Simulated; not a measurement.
Space group I4/mmm (No. 139). a = 4.323 Å, b = 4.323 Å, c = 7.175 Å, α = 90.00°, β = 90.00°, γ = 90.00°
| atom | site | symmetry | x | y | z |
| --- | --- | --- | --- | --- | --- |
| Cs | 2a | 4/mmm | 0.0000 | 0.0000 | 0.0000 |
| O | 4e | 4mm | 0.0000 | 0.0000 | 0.4075 |

Equation of state of this CsO$_{2}$ structure (not necessarily the ground state), with shape and atoms relaxed at each volume where symmetry leaves them free. It has no gap at any of these volumes. Method: DFT PBEsol, scalar-relativistic, plane waves, PAW.

Settings: cutoff 420 eV, Γ-centred mesh 14×14×14 on the computed 3-atom cell, Gaussian smearing of 0.10 eV; collinear spin.

| V (Å³/atom) | E − E(largest V) (meV/atom) | P (GPa) |
| --- | --- | --- |
| 19.668 | 15.64 | 3.97 |
| 20.338 | 1.95 | 2.68 |
| 21.009 | -6.79 | 1.59 |
| 21.679 | -11.49 | 0.72 |
| 22.350 | -12.82 | 0.00 |
| 23.020 | -11.41 | -0.60 |
| 23.691 | -7.72 | -1.09 |
| 24.585 | 0.00 | -1.60 |

Task: Fit a third-order Birch–Murnaghan equation to E(V).

Result: V0 = 22.32 Å³/atom, B0 = 22 GPa, B0' = 5.5.

Spin-orbit coupling is left out, which matters for the bands of heavy elements.

Wall time of the runs with 3 atoms in the input, where recorded: PBEsol fixed-volume relaxation (6 runs), 2.5 to 5 min each; PBEsol cell relaxation, 4.7 min. They ran on one thread of Arm Neoverse V1. This isn't a like-for-like benchmark. The hosts were shared, so the times are rough. The program was a development build.
